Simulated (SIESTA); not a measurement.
**MnPd under changes of volume**

One of the cells (14.837 Å³/atom); the others are scaled copies at fixed shape and fractional positions:

```
Pd Mn
1.0
     2.87700    0.00000    0.00000
     0.00000    2.87700    0.00000
     0.00000    0.00000    3.58500
Pd Mn
1 1
Direct
  0.50000 0.50000 0.50000
  0.00000 0.00000 0.00000
```

```yaml
Program: SIESTA 5.4.2
Functional: LDA
Potentials_or_basis: PseudoDojo 0.4 standard (LDA files)
Basis: DZP (energy shift 0.003 Ry; two zetas on semicore shells)
Grid_cutoff: 800 Ry
Energy_shift: 0.003 Ry
k_mesh: 7 × 7 × 6
Occupations: fermi-dirac, width 0.05 eV
Spin: collinear spin, ferromagnetic start
Starting_moments: "[0.0, 4.0] μB"
```

```csv
volume (Å³/atom),energy over the lowest point (meV/atom),pressure (GPa),moment (μB per cell)
13.947,0.00,0.2,4.35
14.243,2.56,-3.4,4.37
14.540,?,?,?
14.837,26.40,-9.4,4.38
15.133,46.17,-11.9,4.39
15.430,70.25,-14.1,4.39
15.727,98.24,-16.0,4.39
```

What does the run at 14.540 Å³/atom give?

Energy over the lowest point 11.61 meV/atom; pressure -6.5 GPa; moment 4.38 μB per cell.

Worked out: A Birch-Murnaghan fit of order 3 (a polynomial in V^(-2/3)) to the other rows has its minimum at 13.99 Å³/atom with B0 = V·E''(V) = 186 GPa and B' = 5.2 at fixed shape and positions, which overstates the stiffness. It gives 11.63 meV/atom at 14.540 Å³/atom, against the run's 11.61, and -dE/dV = -6.5 GPa, against -6.5. A parabola through the other rows of the moment, of slope 0.0304 μB per Å³/atom there, gives 4.38 μB, against the run's 4.38.

Energies are extrapolated to zero smearing.

Caveats: short orbitals over semicore shells can move pressures by several GPa; the basis of atomic orbitals isn't converged, which shifts pressures, moduli and gaps.

Cost: 7 timed runs behind this (LDA single point; inputs of 2 atoms) took 92 s to 1.9 min of wall time each (median 1.7 min), on one thread of Arm Neoverse V1. Launch command of the longest: `siesta MnPd.fdf > MnPd.out 2>&1`. The hosts were shared with other jobs.
